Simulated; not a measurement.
## CaZn2As2: from a migration barrier to a jump rate

The calculation used an electronic-structure code, DFT PBEsol, scalar-relativistic, plane waves, PAW. Cutoff 420 eV, Γ-centred 4×4×4 k-points, Gaussian smearing of 0.05 eV. No spin polarisation.

In a supercell of 20 sites an atom of Zn jumps into a neighbouring Zn vacancy, a = 2.99 Å from site to site in the perfect crystal, in a neutral cell. The half-way point, relaxed in its symmetry, lies 0.683 eV above the relaxed vacancy. Take it as the barrier; the order of the saddle wasn't checked, and the cell is small.

Task: With an assumed attempt frequency of 10¹³ s⁻¹, how often does the jump happen, and how fast does the vacancy diffuse?

Result: Transition-state theory gives Γ = ν exp(−E/k_BT), and one such jump direction contributes Γa²/6 to the vacancy's diffusion coefficient averaged over directions:

```csv
T (K),E/k_BT,Γ (1/s),Γa²/6 (cm²/s)
300,26.4,3.4 × 10^1,5.0 × 10^-15
600,13.2,1.8 × 10^7,2.7 × 10^-9
1000,7.9,3.6 × 10^9,5.4 × 10^-7
1500,5.3,5.1 × 10^10,7.6 × 10^-6
```

The rate reaches one jump a second at T = E/(k_B ln 10¹³) = 265 K. The number of equivalent jumps multiplies D if they link up through the crystal; a hop between two sites alone gives no long-range diffusion, which then waits on a higher barrier. In either case the atoms' own diffusion carries the vacancy concentration and a correlation factor besides. Rows above the melting point are formal, and so are rows where E/k_BT falls under about 3, since the theory needs rare jumps.

Task: How much does an error of 0.1 eV in the barrier matter?

Result: It multiplies the rate by exp(0.1 eV/k_BT): 48 at 300 K and 3.2 at 1000 K, more than the usual doubt about ν at low temperature.

Cost: 2 runs of about 10 core-minutes in all, on AMD EPYC 9R45 (Zen 5) (shared hosts).